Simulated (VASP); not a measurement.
The system is ZrCu.

```
Zr Cu
1.0
     3.25266    0.00000    0.00000
     0.00000    3.25266    0.00000
     0.00000    0.00000    3.25266
Zr Cu
1 1
Direct
  0.50000 0.50000 0.50000
  0.00000 0.00000 0.00000
```

The cell comes from a database or a generator and needn't be the stable form of this composition.

| Quantity | Value |
| --- | --- |
| Program | VASP 6.6.1 |
| Task | single point |
| Functional | PBE |
| Potentials or basis | VASP PAW PBE potentials, release 64 (Zr_sv, Cu) |
| Cutoff | 520 eV |
| k mesh | 8 × 8 × 8 |
| Occupations | fermi-dirac, width 0.05 eV |
| Spin | no spin polarisation |

On this cell: pressure 2.2 GPa; largest force zero by symmetry; band gap on the k mesh none (metal or under the smearing width).

The same run follows on a disturbed copy (atoms moved at random, drawn with an rms of 0.05 Å):

```xyz
2
Lattice="3.2527 0.0000 0.0000 0.0000 3.2527 0.0000 0.0000 0.0000 3.2527" Properties=species:S:1:pos:R:3 pbc="T T T"
Zr    1.6169    1.5903    1.6041
Cu   -0.0568    0.0018    0.0134
```

Q: What changes?

A: The energy (extrapolated to zero smearing) moves by +4.2 meV/atom; pressure 2.4 GPa; largest force 0.245 eV/Å; band gap on the k mesh none (metal or under the smearing width).

Forces on the atoms (eV/Å):
```
Zr  -0.165  0.132  0.124
Cu   0.165 -0.132 -0.124
```

Stress tensor (GPa, compression positive):
```
 2.37 -0.10 -0.09
-0.10  2.38  0.07
-0.09  0.07  2.38
```

Timing: of two timed runs behind this (PBE single point; inputs of 2 atoms), the shorter needed 48 s of wall time and the longer 3.9 min, on one MPI rank of AMD EPYC 7R43 (Zen 3). Launch command: `mpirun -np 1 vasp_std > vasp.out`. The hosts were shared with other jobs, which can slow a run.
